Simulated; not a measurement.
Electric field gradients in BP

All numbers below come from an electronic-structure code, DFT PBE, scalar-relativistic, plane waves, PAW. Cutoff 420 eV, 12×12×6 k-points (Γ-centred), fixed occupations. No spin polarisation.

The cell, relaxed at this level:
```
CELL_PARAMETERS angstrom
3.19974 0.00000 0.00000
-1.59987 2.77106 0.00000
0.00000 0.00000 5.30562
ATOMIC_POSITIONS crystal
B 0.66667 0.33333 0.50038
B 0.33333 0.66667 0.00038
P 0.66667 0.33333 0.87462
P 0.33333 0.66667 0.37462
```

Question: Give V_zz (10²¹ V/m²) and the asymmetry η at each distinct site.

Answer:
```csv
atom,V_zz,η
B (atom 1),0.136,0.00
P (atom 3),0.537,0.00
```

This wurtzite form isn't the usual stable structure of the compound.

Cost: 1 run of about 0.092 core-minutes, on AMD EPYC 9R45 (Zen 5) (shared hosts).